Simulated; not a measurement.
N vacancy in LaNiBN

All numbers are calculated (PBE, no spin polarisation, no spin-orbit coupling; PAW set soft_2, 420 eV, k-mesh 4×4×3 shifted by half a step), not measured.

The relaxed host crystal (no gap at this level of theory):

```yaml
crystal:
  lattice:
    - [3.76187, 0.00000, 0.00000]
    - [0.00000, 3.76187, 0.00000]
    - [0.00000, 0.00000, 7.40373]
  atoms:
    - { symbol: La, position: [0.50000, 0.00000, 0.17723] }
    - { symbol: La, position: [0.00000, 0.50000, 0.82277] }
    - { symbol: Ni, position: [0.00000, 0.00000, 0.50000] }
    - { symbol: Ni, position: [0.50000, 0.50000, 0.50000] }
    - { symbol: B, position: [0.00000, 0.50000, 0.36039] }
    - { symbol: B, position: [0.50000, 0.00000, 0.63961] }
    - { symbol: N, position: [0.00000, 0.50000, 0.16488] }
    - { symbol: N, position: [0.50000, 0.00000, 0.83512] }
```

Supercell of 16 atoms, rows of the matrix [[1,-1,0],[1,1,0],[0,0,1]] times the cell vectors; N vacancy at (0.000, 0.500, 0.165) in fractions of the cell above. Atoms are relaxed at the host's cell. The cell loses 1 of its 4 N, so this is a heavily defective crystal.

Distances from the empty N site (Å), by shell of the perfect crystal:

```csv
shell,perfect crystal,"relaxed, charge 0"
1 B,1.45,1.68
1 La,2.53,2.62
```

| charge | gap of the cell on the mesh (eV) |
| --- | --- |
| 0 | 0.00 |

Formation energy of the neutral defect: 3.06 eV, taking atoms from and to the elements' standard states (no corrections for gases), so it belongs to those chemical potentials alone.

Caveats: a metal with Cr, Mn, Fe, Co or Ni was run without spin, and may be magnetic; small supercell, so energies and levels can be off by tenths of an eV; the atoms kept the symmetry of the start, so a distorted state could lie lower.

Wall times, where recorded: PBE single point (16 atoms), 1.3 s; PBE relaxation (15 atoms), 17 s; PBE cell relaxation (2 runs, 8 atoms), 20 to 26 s each. They ran on 8 threads of Arm Neoverse V2. Launch command: `dft run input.yaml --threads 8 --pin off --max-ram 14336MiB --backend cpu --events-out ev --progress --plain --runs-dir out`. This isn't a like-for-like benchmark. The machines were shared with other jobs. The program was a development build.
